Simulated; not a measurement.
**¹⁷O fingerprints of the forms of PH₆NO₄**

Method: Kohn–Sham DFT, PBE, plane waves and PAW, scalar-relativistic, 420 eV cutoff. Q(¹⁷O) = -25.58 mb, I = 5/2. The cells come from the Materials Project (computed, not necessarily observed phases), with the atoms as given. Forces reach 0.2 eV/Å in them. Spin–orbit coupling is left out.

Problem. Rank the structures by their largest ¹⁷O |C_Q|, smallest first.
A. I-42d, 24 atoms in the cell run; O site: 1 H at 1.21 Å, 1 P at 1.56 Å, angle 116°
B. P2_12_12_1, 48 atoms in the cell run; O sites: (1) 1 H at 1.01 Å, 1 P at 1.59 Å, angle 118°. (2) 1 P at 1.54 Å; also 3 H at 1.54–1.95 Å. (3) 1 H at 1.03 Å, 1 P at 1.60 Å, angle 120°; also 1 H at 1.90 Å. (4) 1 P at 1.51 Å; also 2 H at 1.76 Å.

Solution. A (5.92 MHz), B (7.78 MHz).

Of two timed runs behind this (inputs of 24 to 48 atoms), the shorter took 22 s of wall time and the longer 3 min, on one thread of Arm Neoverse V1 or Arm Neoverse V2. The hosts were shared with other jobs. The program was a development build.
